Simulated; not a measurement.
Levels at Γ against strain in Be2C

```xyz
3
Lattice="0.0000 2.1650 2.1650 2.1650 0.0000 2.1650 2.1650 2.1650 0.0000" Properties=species:S:1:pos:R:3 pbc="T T T"
Be    1.0825    1.0825    1.0825
Be    3.2475    3.2475    3.2475
C     0.0000    0.0000    0.0000
```

Atom numbers follow the list: Be1, Be2, C3.

The geometry is COD entry 9009053, unchecked; take it as a test cell.

The calculation used DFT, LDA, all-electron LAPW, scalar-relativistic.

Settings: a Γ-centred 14×14×14 k mesh, Fermi–Dirac smearing of 0.08 eV, basis error target 0.5 meV/atom, no spin polarisation.

The strain is applied along the Cartesian axes of the cell as listed (γ is the engineering shear, twice εxy = εyz = εzx). Fractional coordinates are held (clamped ions).

Only quantities that a quadratic follows smoothly over the whole series are listed; rougher ones are left out.

```csv
γ,singlet less doublet of the top filled triplet at Γ (eV)
-0.0200,0.122
0.0000,0.000
0.0100,-0.075
0.0200,-0.160
```

Q: Fit the series and give the slopes at zero strain.

A: Least-squares fits y = p0 + p1 x + p2 x² to the rows give singlet less doublet of the top filled triplet at Γ (eV): p1 = -7.05, p2 = -48. These are clamped-ion slopes; letting the atoms relax inside the sheared cell changes them.

Q: One run, at γ = -0.0100, is withheld. Predict its row.

A: The fits give 0.066; the run gave 0.066.

Cost: 5 timed runs behind this (inputs of 3 atoms) took 6.9 to 29 s of wall time each (median 27 s), on one thread of Arm Neoverse V1 or Intel Xeon 6975P-C (Granite Rapids). Launch command: `dft run input.yaml --threads 1 --pin off --max-ram 4096MiB --backend cpu --events-out ev --progress --plain --runs-dir out`. The hosts were shared with other jobs. The program was a development build.
